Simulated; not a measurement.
**Na₄Al₃Ge₃ClO₁₂: field gradients at two levels of theory**

Cell: a structure deposited in the COD, ions relaxed with PBE at fixed cell.

Space group P-43n (No. 218); a = 9.0438 Å.

| site | Wyckoff | site symmetry | x | y | z |
| --- | --- | --- | --- | --- | --- |
| Na | 8e | .3. | 0.1702 | 0.1702 | 0.1702 |
| Al | 6d | -4.. | 0.2500 | 0.0000 | 0.5000 |
| Ge | 6c | -4.. | 0.2500 | 0.5000 | 0.0000 |
| Cl | 2a | 23. | 0.0000 | 0.0000 | 0.0000 |
| O | 24i | 1 | 0.1429 | 0.1429 | 0.4218 |

One atom of each set is listed.

First run. Computed with an electronic-structure code: DFT, PBE, plane waves and PAW, scalar-relativistic, 420 eV cutoff, Γ-centred 3×3×3 k-points, Fermi–Dirac smearing 0.02 eV.

```json
{"site": "Na", "V_zz (10²¹ V/m²)": "-0.19", "η": "0.00"}
{"site": "Al", "V_zz (10²¹ V/m²)": "-0.065", "η": "0.00"}
{"site": "Ge", "V_zz (10²¹ V/m²)": "0.24", "η": "0.00"}
{"site": "O", "V_zz (10²¹ V/m²)": "9.43", "η": "0.32"}
```

Second run. The same atoms and settings, except that the functional is r2SCAN and the cutoff is 500 eV.

Q: Given the first result, estimate the second.

A: 

| site | V_zz | η | change of V_zz |
| --- | --- | --- | --- |
| Na | -0.24 | 0.00 | -0.05 |
| Al | -0.027 | 0.00 | +0.04 |
| Ge | 0.31 | 0.00 | +0.07 |
| O | 9.34 | 0.29 | -0.09 |

The largest change of V_zz is on O, from 9.43 to 9.34. In per cent, |V_zz| changes by -1 on O (all sites that start above 0.5). Sites without a gradient aren't listed.

For the second run: The largest force is 0.4 eV/Å, so the atoms aren't at the calculated equilibrium and relaxing them would move these values.

Run times: of two timed runs behind this (inputs of 46 atoms), the shorter took 2.1 min of wall time and the longer 2.9 min, on one thread of Intel Xeon Platinum 8488C (Sapphire Rapids). Launch command: `dft run input.yaml --threads 1 --pin off --max-ram 3072MiB --backend cpu --events-out ev --progress --plain --runs-dir out`. The hosts were shared, so the times are rough. The program was a development build.
